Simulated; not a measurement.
ZnCu: the effect of functional

The system is ZnCu.

```
CELL_PARAMETERS angstrom
2.94500 0.00000 0.00000
0.00000 2.94500 0.00000
0.00000 0.00000 2.94500
ATOMIC_POSITIONS crystal
Zn 0.50000 0.50000 0.50000
Cu 0.00000 0.00000 0.00000
```

Alike in all runs:

```yaml
Program: an electronic-structure code
Task: band structure
Potentials_or_basis: all-electron LAPW, scalar-relativistic
Basis_error_allowed: 0.001 eV/atom
k_mesh: 9 × 9 × 9
Occupations: fermi-dirac, width 0.05 eV
Spin: no spin polarisation
```

```tsv
functional	cutoff	pressure (GPa)
PBEsol	295 eV (chosen from the basis error)	-4.5
LDA	296 eV (chosen from the basis error)	-9.6
r2SCAN	295 eV (chosen from the basis error)	-3.2
PBE	295 eV (chosen from the basis error)	?
```

Task: What does the run with functional PBE give?

Result: Pressure 2.5 GPa.

Run times: 4 timed runs behind this (inputs of 2 atoms) needed 11 to 14 s of wall time each, on one thread of Arm Neoverse V2. The hosts were shared, so the times are rough. The program was a development build.
